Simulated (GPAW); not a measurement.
Runs of GPAW 26.7.0 on SnSeS. Symmetry: P3m1, No. 156, trigonal system. Conventional cell: a = 3.760 Å, b = 3.760 Å, c = 6.364 Å, α = 90.00°, β = 90.00°, γ = 120.00°. Sn (site symmetry 3m) has 3 S at 2.61 Å and 3 Se at 2.69 Å as nearest neighbours. Se (site symmetry 3m) is surrounded by 3 Sn at 2.69 Å. Around S (site symmetry 3m) lie 3 Sn at 2.61 Å. The cell comes from a database or a generator and needn't be the stable form of this composition.

```tsv
level	cell	k mesh	target pressure	gap on the mesh (eV)	pressure (GPa)	relaxed volume (Å³/atom)	largest force (eV/Å)
PBEsol	relaxed to 20 GPa	6 × 6 × 3	20 GPa	none	20.0	-	0.01
PBEsol+D3(BJ)	relaxed	7 × 7 × 4	-	(c)	0.1	22.42	0.01
PBEsol	relaxed to 10 GPa	6 × 6 × 3	10 GPa	(a)	10.0	-	0.02
PBEsol	relaxed	7 × 7 × 4	-	0.91	0.0	24.49	0.01
PBEsol	relaxed	6 × 6 × 3	-	(b)	0.0	24.75	0.01
```

Alike in all rows: task relaxation of cell and atoms; potentials or basis PAW data sets generated in the run's folder for this functional, pw; no spin polarisation; cutoff (eV) 600; smearing fermi-dirac 0.05 eV.

Question: Estimate the missing entries.

Answer: (a) 0.19; (b) 0.88; (c) 0.69.

Caveats: the real-space grid changes only in steps as the cell moves; this functional lacks dispersion, which binds the layers, so the pressure and a relaxed spacing across them are unreliable (some runs); spin-orbit coupling is left out, which moves the levels of the heavy elements (some runs); an odd mesh through Γ misses points on the zone boundary, where band edges often lie (some runs); the volume moved by over 15 % at a fixed basis, so the end points are rough (some runs).

A k mesh can miss the band edges, and the runs leave out spin-orbit coupling on Se, Sn.

A gap of «none» marks a metal or a gap under the smearing width.

Wall time of the runs with 3 atoms in the input: PBEsol+D3(BJ) cell relaxation, 2.6 min; PBEsol cell relaxation (4 runs), 2.8 to 3.7 min each. They ran on one thread of AMD EPYC 9R45 (Zen 5) or Intel Xeon Platinum 8375C (Ice Lake). Each time covers all that its run computed. The hosts were shared with other jobs.
